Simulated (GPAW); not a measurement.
# NbB2 (P6/mmm) in GPAW: equation of state

How stiff is NbB2 in PBE, and what volume does it want? The cell is scaled to several volumes.

Program: GPAW 26.7.0. These are calculated values, not measurements. Logs are shortened: lines on timing, memory, paths and dates and some standing lists are left out, and cuts for length are marked. The log counts tension as positive stress, the text compression.

## 1. Starting point

The structure is hexagonal, space group P6/mmm (No. 191). The conventional cell has a = 3.086 Å, b = 3.086 Å, c = 3.306 Å, α = 90.00°, β = 90.00°, γ = 120.00°. Nb (site symmetry 6/mmm) has 12 B at 2.43 Å as nearest neighbours. B (site symmetry -6m2) is surrounded by 3 B at 1.78 Å.

## 2. Equation of state, PBE

The input, run.py:

```python
from ase.eos import EquationOfState
from ase.io import Trajectory, read
from ase.units import GPa
from gpaw import GPAW, PW

atoms = read('NbB2.xyz')

traj = Trajectory('eos.traj', 'w')
volumes, energies = [], []
for x in [0.94, 0.96, 0.98, 1.0, 1.02, 1.04, 1.06]:
    a = atoms.copy()
    a.set_cell(atoms.cell * x**(1 / 3), scale_atoms=True)
    calc = GPAW(mode=PW(800),
                xc='PBE',
                kpts={'size': (10, 10, 8), 'gamma': True},
                occupations={'name': 'fermi-dirac', 'width': 0.05},
                nbands=21,
                convergence={'density': 1e-05, 'energy': 1e-05},
                maxiter=150,
                txt=f'eos-{x:.2f}.txt')
    a.calc = calc
    energies.append(a.get_potential_energy(force_consistent=True))
    volumes.append(a.get_volume())
    p = -a.get_stress()[:3].mean() / GPa
    calc.write(f'eos-{x:.2f}.gpw')
    traj.write(a)
    print(f'{x:.2f} {volumes[-1]:10.4f} A^3 {energies[-1]:14.6f} eV {p:9.3f} GPa', flush=True)

v0, e0, B = EquationOfState(volumes, energies, eos='birchmurnaghan').fit()
print(f'V0 = {v0:.4f} A^3, E0 = {e0:.6f} eV, B0 = {B / GPa:.2f} GPa')
```

The input, NbB2.xyz:

```xyz
3
Lattice="3.0860000000 0.0000000000 0.0000000000 -1.5430000000 2.6725543961 0.0000000000 0.0000000000 0.0000000000 3.3060000000" Properties=species:S:1:pos:R:3 pbc="T T T"
Nb     0.0000000000      0.0000000000      0.0000000000
B      1.5430000002      0.8908514653      1.6530000000
B     -0.0000000002      1.7817029308      1.6530000000
```

Potentials or basis: GPAW PAW data sets (gpaw-data 1.2.1), pw.

The run is started by

```
$ OMP_NUM_THREADS=1 python run.py
```

Output:

```text
__  _  _
 | _ |_)|_||  |
 |__||  | ||/\| - 26.7.0

Input parameters:
  mode=PW(ecut=800.0),
  convergence={'density': 1e-05, 'energy': 1e-05},
  kpts=MonkhorstPack(size=(10, 10, 8), gamma=True),
  maxiter=150,
  nbands=21,
  occupations=Occupations(name='fermi-dirac', width=0.05),
  xc=XC(name='PBE')

Diagonalizing LCAO Hamiltonian
Converting LCAO to pw mode

         B  B

       Nb

Atoms  # Å, Bohr magnetons
|   | symbol |         x |        y |        z |    initial magnetic moments |
|---|--------|-----------|----------|----------|-----------------------------|
| 0 |     Nb |  0.000000 | 0.000000 | 0.000000 | ( 0.0000,  0.0000,  0.0000) |
| 1 |      B |  1.522146 | 0.878811 | 1.630659 | ( 0.0000,  0.0000,  0.0000) |
| 2 |      B | -0.000000 | 1.757623 | 1.630659 | ( 0.0000,  0.0000,  0.0000) |

Unit cell  # Å
| periodic |         x |        y |        z |  lengths |     angles |
|----------|-----------|----------|----------|----------|------------|
|      yes |  3.044292 | 0.000000 | 0.000000 | 3.044292 |  90.000000 |
|      yes | -1.522146 | 2.636434 | 0.000000 | 3.044292 |  90.000000 |
|      yes |  0.000000 | 0.000000 | 3.261319 | 3.261319 | 120.000000 |

Number of symmetries: 24
Symmetry operations  # r_c * U_cc + t_c -> r_c
|    | kind |            matrix            |
|----|------|------------------------------|
|  0 |  σ   |  1, 1, 0,  0,-1, 0,  0, 0, 1 |
|  1 |  C2  |  1, 1, 0,  0,-1, 0,  0, 0,-1 |
|  2 |  C6  |  1, 1, 0, -1, 0, 0,  0, 0, 1 |
|  3 |  S6  |  1, 1, 0, -1, 0, 0,  0, 0,-1 |
|  4 |  E   |  1, 0, 0,  0, 1, 0,  0, 0, 1 |
|  5 |  σ   |  1, 0, 0,  0, 1, 0,  0, 0,-1 |
|  6 |  σ   |  1, 0, 0, -1,-1, 0,  0, 0, 1 |
|  7 |  C2  |  1, 0, 0, -1,-1, 0,  0, 0,-1 |
|  8 |  σ   |  0, 1, 0,  1, 0, 0,  0, 0, 1 |
|  9 |  C2  |  0, 1, 0,  1, 0, 0,  0, 0,-1 |
| 10 |  C3  |  0, 1, 0, -1,-1, 0,  0, 0, 1 |
| 11 |  S3  |  0, 1, 0, -1,-1, 0,  0, 0,-1 |
| 12 |  C6  |  0,-1, 0,  1, 1, 0,  0, 0, 1 |
| 13 |  S6  |  0,-1, 0,  1, 1, 0,  0, 0,-1 |
| 14 |  σ   |  0,-1, 0, -1, 0, 0,  0, 0, 1 |
| 15 |  C2  |  0,-1, 0, -1, 0, 0,  0, 0,-1 |
| 16 |  σ   | -1, 0, 0,  1, 1, 0,  0, 0, 1 |
| 17 |  C2  | -1, 0, 0,  1, 1, 0,  0, 0,-1 |
| 18 |  C2  | -1, 0, 0,  0,-1, 0,  0, 0, 1 |
| 19 |  i   | -1, 0, 0,  0,-1, 0,  0, 0,-1 |
| 20 |  C3  | -1,-1, 0,  1, 0, 0,  0, 0, 1 |
| 21 |  S3  | -1,-1, 0,  1, 0, 0,  0, 0,-1 |
| 22 |  σ   | -1,-1, 0,  0, 1, 0,  0, 0, 1 |
| 23 |  C2  | -1,-1, 0,  0, 1, 0,  0, 0,-1 |

BZ-sampling:
  Number of BZ points: 800
  Number of IBZ points: 70

  Monkhorst-Pack size: [10, 10, 8]
  Monkhorst-Pack shift: [0.05, 0.05, 0.0625]

K-points  # in reciprocal-cell coordinates
|     |                                coordinates |     weight |
|-----|--------------------------------------------|------------|
|   0 | (  0.00000000,   0.00000000,   0.00000000) | 0.00125000 |
|   1 | (  0.00000000,   0.00000000,   0.12500000) | 0.00250000 |
|   2 | (  0.00000000,   0.00000000,   0.25000000) | 0.00250000 |
|   3 | (  0.00000000,   0.00000000,   0.37500000) | 0.00250000 |
|   4 | (  0.00000000,   0.00000000,   0.50000000) | 0.00125000 |
|   5 | (  0.10000000,   0.00000000,   0.00000000) | 0.00750000 |
|   6 | (  0.10000000,   0.00000000,   0.12500000) | 0.01500000 |
|   7 | (  0.10000000,   0.00000000,   0.25000000) | 0.01500000 |
|   8 | (  0.10000000,   0.00000000,   0.37500000) | 0.01500000 |
|   9 | (  0.10000000,   0.00000000,   0.50000000) | 0.00750000 |
| ... |                                            |            |
|  69 | (  0.50000000,   0.50000000,   0.50000000) | 0.00375000 |

Plane wave coefficients: 1361
Cutoff: 800.0 eV

Spin-components: 1 (collinear spins)
Bands:           21
Projectors:      16
Spin-degeneracy: 2
Datatype:        complex128

Density:
  Valence electrons: 19.0
  Components: 1
  Grid points: [20 20 24]
  Charge: 0.0  # |e|

Potential:
  Grid points: [20 20 24]

species:
  Nb:
    name:    Niobium
    Z:       41.0
    valence: 13
    core:    28
    charge:  0.0  # [|e|]
    compensation charges:
      type: gauss
      rc: 0.40  # [Å]
      lmax: 2
    cutoffs:
      filter: 2.35  # [Å]
      core: 1.51  # [Å]
    projectors
    | kind |    occ | energy [eV] | rcut [Å] |
    |------|--------|-------------|----------|
    |   4s |  2.000 |     -58.361 |    1.323 |
    |   5s |  1.000 |      -3.980 |    1.323 |
    |   4p |  6.000 |     -34.526 |    1.323 |
    |   5p |  0.000 |      -1.111 |    1.323 |
    |   4d |  4.000 |      -3.041 |    1.244 |
    |    d |        |      24.171 |    1.244 |

    Using partial waves for Nb as LCAO basis

  B:
    name:    Boron
    Z:       5.0
    valence: 3
    core:    2
    charge:  0.0  # [|e|]
    compensation charges:
      type: gauss
      rc: 0.20  # [Å]
      lmax: 2
    cutoffs:
      filter: 1.14  # [Å]
      core: 1.38  # [Å]
    projectors
    | kind |    occ | energy [eV] | rcut [Å] |
    |------|--------|-------------|----------|
    |   2s |  2.000 |      -9.443 |    0.635 |
    |   2p |  1.000 |      -3.606 |    0.635 |
    |    s |        |      17.768 |    0.635 |
    |    p |        |      23.605 |    0.635 |
    |    d |        |       0.000 |    0.635 |

    Using partial waves for B as LCAO basis

Reference energy: -105245.126924  # eV

eigensolver:
  PPCG
  Converge bands: occupied
  niter=2

density mixing:
  MSR1-Mixer
  Pratt-step length: 0.05
  Maximum mixing coefficient: 0.75
  Old densities: 10
  SVD Regularization: 0.005
  Good broyden scale: 1.0
  Trust region scale: 1.0
  Backstep threshold: 4.0
  History deletion threshold: 6.0
  Fourier metric: weight=20.0, sigma=0.015

occupation numbers:
  Fermi-Dirac:
    width: 0.0500  # eV

poisson solver:
  ecut: 6400.0  # eV

xc functional:
  name: PBE with 2 nearest neighbor stencil

convergence criteria:
- Maximum integral of absolute [dens]ity change: 1e-05 electrons / valence electron
- Maximum [total energy] change in last 3 cyles: 1e-05 eV / valence electron
- Maximum integral of absolute [eigenst]ate change: 4e-08 eV^2 / valence electron
maximum number of iterations: 150

SCF iterations
|iter     | |      energy | eigst |  dens |
|---------|-|-------------|-------|-------|
|iter:   1| |  -29.510321 | +0.24 |       |
|iter:   2| |  -28.502042 | -2.18 | -0.79 |
|iter:   3| |  -25.908770 | -1.04 | -0.85 |
|iter:   4| |  -25.903855 | -3.00 | -1.69 |
|iter:   5| |  -25.907535 | -3.61 | -1.97 |
|iter:   6| |  -25.907658 | -4.84 | -2.73 |
|iter:   7| |  -25.907650c| -6.02 | -3.43 |
|iter:   8| |  -25.907651c| -7.61c| -4.16 |
|iter:   9| |  -25.907651c| -7.49c| -4.79 |
|iter:  10| |  -25.907651c| -8.25c| -5.55c|

Converged in 10 steps
Energy contributions relative to reference atoms: (reference = -105245.126924)

Energy contributions:
  Kinetic:          23.840480
  Coulomb:         -23.927620
  Zero:             -0.112680
  External:          0.000000
  Xc:              -25.703047
  Entropy:          -0.009569
  Spinorbit:         0.000000
  ----------------------------
  Free energy:     -25.912436
  Extrapolated:    -25.907651

dipole moment: (-5.557079, -9.625143, -11.906483)  # |e|*Ang

Fermi level: 14.708
Eigenvalues  # (at kpt = [0.000, 0.000, 0.000])
| band index |      eig [eV] | occ [0-2] |
|------------|---------------|-----------|
|          0 |       -40.989 |     2.000 |
|          1 |       -17.239 |     2.000 |
|          2 |       -16.715 |     2.000 |
|          3 |       -16.715 |     2.000 |
|          4 |         0.108 |     2.000 |
|          5 |        10.220 |     2.000 |
[... 9 lines left out ...]
|         15 |        19.395 |     0.000 |
|         16 |        22.664 |     0.000 |
|        ... |               |           |
|         20 |        43.427 |     0.000 |

No gap
No difference between direct/indirect transitions

Stress tensor  # eV/Ang^3
|         x |         y |         z |
|-----------|-----------|-----------|
| -0.122371 |  0.000000 |  0.000000 |
|  0.000000 | -0.122371 |  0.000000 |
|  0.000000 |  0.000000 | -0.108225 |

# Writing to eos-0.96.gpw (mode='')
```

stdout:

```text
0.94    25.6303 A^3     -25.834180 eV    26.782 GPa
0.96    26.1756 A^3     -25.912436 eV    18.851 GPa
0.98    26.7209 A^3     -25.964951 eV    11.666 GPa
1.00    27.2662 A^3     -25.994177 eV     5.156 GPa
1.02    27.8116 A^3     -26.002281 eV    -0.746 GPa
1.04    28.3569 A^3     -25.991185 eV    -6.096 GPa
1.06    28.9022 A^3     -25.962763 eV   -10.948 GPa
V0 = 27.7606 A^3, E0 = -26.002351 eV, B0 = 288.90 GPa
```

Run time: 7.7 min. Hardware: 1 thread of Arm Neoverse N1, shared host; peak memory 0.3 GiB.

What came out:

```yaml
Equilibrium_volume: 9.25 Å³/atom
Bulk_modulus_at_fixed_shape_and_positions: 289 GPa
Pressure_derivative_of_the_bulk_modulus: 4.0
```

Energy against volume, from the lowest point:
```csv
volume (Å³/atom),energy (meV/atom)
8.543,56.03
8.725,29.95
8.907,12.44
9.089,2.70
9.271,0.00
9.452,3.70
9.634,13.17
```

Caveat: the cell was scaled at fixed shape and fractional positions, which overstates the stiffness of a crystal with free parameters, most of all of layers and chains.
